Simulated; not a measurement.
# TiSe2 (P-3m1): single point with PBE

Aim: the single point of TiSe2 with PBE.

The COD entry that gives the cell may itself be a prediction, so a difference from it is no test against experiment.

Program: an electronic-structure code. These are calculated values, not measurements. Logs are shortened: lines on timing, memory, paths and dates and some standing lists are left out, and cuts for length are marked.

## Step 1: Starting point

Symmetry: P-3m1, No. 164, trigonal system. Conventional cell: a = 3.536 Å, b = 3.536 Å, c = 6.004 Å, α = 90.00°, β = 90.00°, γ = 120.00°. Se (site symmetry 3m) has 3 Ti at 2.55 Å as nearest neighbours. Ti (site symmetry -3m) has 6 Se at 2.55 Å as nearest neighbours.

## Step 2: Single point, PBE

input.yaml

```yaml
crystal:
  lattice:
    - [3.536, 0.0, 0.0]
    - [-1.768, 3.0622658278, 0.0]
    - [0.0, 0.0, 6.004]
  atoms:
    - { symbol: Se, position: [0.6666666667, 0.3333333333, 0.7448] }
    - { symbol: Se, position: [0.3333333333, 0.6666666667, 0.2552] }
    - { symbol: Ti, position: [0.0, 0.0, 0.0] }
hamiltonian:
  xc: pbe
  pseudopotentials: { kind: paw }
kpoints:
  mp_grid: { grid: [9, 9, 5] }
scf:
  occupations: { method: fermi_dirac, width: 0.05 }
basis:
  ecutwfc: "600 eV"
output:
  forces: true
  stress: true
  eigenvalues: true
```

Potentials or basis: built-in PAW.

Launch:

```console
> dft run input.yaml --threads 2 --pin off --max-ram 5120MiB --backend cpu --events-out ev --progress --plain --runs-dir out
```

The log of the run:

```text
Warning: RAYON_NUM_THREADS=2 ignored (pool sized by the plan → 2); use --threads N
Engine: dft, aarch64-unknown-linux-gnu
Pseudopotentials: kind: paw
Pseudopotential: Se, paw, valence charge 16, recommended cutoff 420 eV (normal), Se.paw
Pseudopotential: Ti, paw, valence charge 12, recommended cutoff 420 eV (normal), Ti.paw
Functional definition: PBE
  parameter kappa = 0.804
  parameter beta = 0.06672455060314922
  exchange = pbe_x(kappa = kappa, mu = beta*pi^2/3)
  correlation = pbe_c(beta = beta)
Crystal: 3 atoms, lattice volume = 65.012 Å³
Basis set: ecut = 600 eV, 2141 PW (Γ), exchange–correlation on 60×60×96 points (8 copies of the dense FFT grid, shifted against one another)
Bands: 27, of which v1, the nominal top of the filled ones, is band 22 counted from 1 (21 counted from 0)
Symmetry: 12 space group operations
Space group: P-3m1 (ITA 164), of the structure as read, at distance tolerance 4.0e-5 Å
k-points: 50 of 405
Non-local potential: Se, projectors of the file, l = 0: 2, l = 1: 2, l = 2: 3, l = 3: 1
Non-local potential: Ti, projectors of the file, l = 0: 3, l = 1: 2, l = 2: 3, l = 3: 1
PAW form: soft (Blöchl's): semilocal exchange-correlation on the pseudo side does not see the compensation charge
PAW one-centre angular grid: Se, 590 points (default); XC on 64 Gauss nodes
PAW one-centre angular grid: Ti, 590 points (default); XC on 64 Gauss nodes
Initial density: superposition of atomic densities (neutral atoms: chi_scale 0, normalization atom), corrected by the library's trained network
Initial wavefunctions: pseudopotential atomic-orbital guess
Functional: x = pbe(κ = 0.804, μ = 0.2195149727645171), c = pbe(β = 0.06672455060314922)
SCF iter   1: F=—  HF=-13441.179309 eV  |F-HF|=—  |Δ(HF+E_count)|=         —  Δρ=2.44e-3  dr2=7.99e-3  ethr=1.77e-3  ⟨swp⟩=5.5  Hψ=5014  notcnv=0
preconditioner: auto → LDOS  [metal: Δε(μ)=0.052 eV  Ē_g=7.188 eV  σ=0.050 eV  W_gap=0.25  n_scr=22 (ndim 8)  ℏωp=18.4 eV  f_vac=0.032  D(μ)=0.79/eV (n_scr^D=2)  β→1.0]
SCF iter   2: F=—  HF=-13441.182706 eV  |F-HF|=—  |Δ(HF+E_count)|=   3.40e-3  Δρ=4.45e-3  dr2=2.86e-2  ethr=1.82e-5  ⟨swp⟩=2.0  Hψ=2321  notcnv=0
SCF iter   3: F=—  HF=-13441.179684 eV  |F-HF|=—  |Δ(HF+E_count)|=   3.02e-3  Δρ=4.38e-4  dr2=2.11e-4  ethr=1.82e-5  ⟨swp⟩=2.0  Hψ=1895  notcnv=0
SCF iter   4: F=—  HF=-13441.179660 eV  |F-HF|=—  |Δ(HF+E_count)|=   2.35e-5  Δρ=3.84e-5  dr2=1.33e-6  ethr=4.79e-7  ⟨swp⟩=2.4  Hψ=1770  notcnv=0
SCF iter   5: F=—  HF=-13441.179650 eV  |F-HF|=—  |Δ(HF+E_count)|=   1.06e-5  Δρ=1.24e-5  dr2=9.88e-8  ethr=3.03e-9  ⟨swp⟩=2.0  Hψ=2397  notcnv=0
SCF iter   6: F=-13441.179650 eV  HF=-13441.179650 eV  |F-HF|=7.56e-9  |Δ(HF+E_count)|=   8.22e-8  Δρ=2.96e-6  dr2=8.31e-9  ethr=2.25e-10  ⟨swp⟩=5.0  Hψ=5063  notcnv=0
SCF 1 converged in 6 iterations: F = -13441.179650 eV  dr2 = 8.31e-9
SCF converged after 6 iterations
Free energy (F): -13441.179650 eV
Harris-Foulkes:  -13441.179650 eV  (|F-HF|=7.56e-9)
Internal energy: -13441.173229 eV  (E = F + TS)
E sigma→0 (E₀):  -13441.176439 eV
Entropy (-TS):   -0.006421 eV (-2.140 meV/atom)
Fermi energy:    9.660922 eV
--- Per-component energies (eV) ---
  E_band       = -922.491934
  E_kinetic    = 509.524522
  E_local      = -5777.916664  (includes V_loc(G=0)·N_el)
  E_nonlocal   = -1184.923833
  E_hartree    = 2790.886394
  E_xc         = -307.019564
  E_vxc        = -319.811394  (∫ρ·V_xc dr)
  E_paw        = -4869.077028  (= ΣΔE_a)
  E_vpaw       = 268.863308  (= ΣTr[D̂ρ^β])
  E_aug_tail   = -0.000239  (compensation charges beyond the density's cutoff)
  E_ewald      = -4602.646816
  E_smearing   = -0.006421  (= −TS)
  E_closure    = -0.000000  (closes the sum)
  Σ components = -13441.179650   (vs F -13441.179650, Δ=0.00e0)
--- Forces (eV/Å), atoms counted from 1 ---
  atom   1  Se    -0.00000000     0.00000000    -0.07104045
  atom   2  Se     0.00000000    -0.00000000     0.07104045
  atom   3  Ti    -0.00000000     0.00000000     0.00000000
  max |Σ_I F_I| component: 4.63e-18 eV/Å
--- Stress (GPa, compression-positive) ---
        1.050686       0.000000      -0.000000
        0.000000       1.050686      -0.000000
       -0.000000      -0.000000       2.235252
  P = ⅓ Tr σ = 1.4455 GPa (14.455 kbar)
--- Band table (eV; the first three rows and the last of 50) ---
  k-point 0: bands = ["-47.9272", "-37.6432", "-37.6432", "-37.6431", "-37.6431", "-37.6347", "-37.6347", "-37.6341", "-37.6341", "-37.6297", "-37.6292", "-24.1572", "-24.1458", "-24.1458", "-4.3034", "-2.8731", "4.3090", "7.3444", "7.3444", "9.8383", "10.1199", "10.1199", "10.1294", "10.1294", "10.3113", "12.9751", "12.9751"]
  k-point 1: bands = ["-47.9272", "-37.6434", "-37.6434", "-37.6429", "-37.6429", "-37.6347", "-37.6347", "-37.6341", "-37.6341", "-37.6296", "-37.6292", "-24.1573", "-24.1458", "-24.1458", "-4.2091", "-3.0312", "4.6803", "7.3630", "7.3630", "8.8393", "10.0473", "10.0473", "10.1186", "10.1186", "10.7012", "13.0881", "13.0881"]
  k-point 2: bands = ["-47.9272", "-37.6435", "-37.6435", "-37.6428", "-37.6428", "-37.6346", "-37.6346", "-37.6342", "-37.6342", "-37.6295", "-37.6294", "-24.1573", "-24.1458", "-24.1458", "-3.9771", "-3.3609", "5.5924", "7.3943", "7.3943", "7.4492", "9.9294", "9.9294", "10.1079", "10.1079", "10.8673", "13.2683", "13.2683"]
  k-point 49: bands = ["-47.9193", "-37.6428", "-37.6423", "-37.6423", "-37.6415", "-37.6347", "-37.6347", "-37.6345", "-37.6342", "-37.6284", "-37.6284", "-24.2073", "-24.2073", "-24.1344", "-2.5442", "-2.5442", "5.4080", "5.4080", "5.7748", "6.6363", "7.5363", "7.5363", "10.7713", "10.9500", "10.9500", "12.9745", "12.9745"]
```

Run time: 2.9 s. Hardware: 2 threads of Arm Neoverse V2, shared host; peak memory 0.43 GiB.

Results:

```yaml
Free_energy: -13441.1796 eV
Pressure: 1.4 GPa
Largest_force: 0.071 eV/Å
Band_gap_on_the_k_mesh: none (metal or under the smearing width)
```

Forces in eV/Å, atoms in the order of the input:
```
Se   0.000  0.000 -0.071
Se   0.000  0.000  0.071
Ti   0.000  0.000  0.000
```

Caveat: this functional lacks dispersion, which binds the layers, so the pressure and a relaxed spacing across them are unreliable.
